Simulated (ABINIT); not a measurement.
Crystal: Li2S.

```
S Li
1.0
     0.00000    2.84450    2.84450
     2.84450    0.00000    2.84450
     2.84450    2.84450    0.00000
S Li
1 2
Cartesian
  0.0000 0.0000 0.0000
  4.2668 4.2668 4.2668
  1.4223 1.4223 1.4223
```

Base run:

* Program: ABINIT 10.8.3 (patched build)
* Functional: SOGGA
* Potentials or basis: JTH PAW PBE v2.0
* Cutoff: 544 eV
* k mesh: 8 × 8 × 8
* Occupations: fermi-dirac, width 0.05 eV
* Spin: no spin polarisation

Its results: band gap on the k mesh 3.13 eV, indirect (least direct gap 4.04 eV); pressure -1.5 GPa.

Problem. After a change of settings the same cell gave: band gap on the k mesh 3.33 eV, indirect (least direct gap 4.26 eV); pressure -0.6 GPa. Which change was it?
A. functional from SOGGA to AM05
B. functional from SOGGA to PBE; k mesh from 8 × 8 × 8 to 5 × 5 × 5
C. functional from SOGGA to BP86
D. functional from SOGGA to PBEsol; k mesh from 8 × 8 × 8 to 5 × 5 × 5

Solution. A.

Caveats: the PAW data sets were made with another functional, which shifts forces and pressure a little.

Cost: 10 timed runs behind this (inputs of 3 atoms) took 4.5 s to 2.6 min of wall time each (median 28 s), on one thread of Arm Neoverse V2 or Intel Xeon 6975P-C (Granite Rapids). Of these: PBE single point, 4.5 s; BP86 band structure, 39 s. This isn't a like-for-like benchmark. The hosts were shared with other jobs.
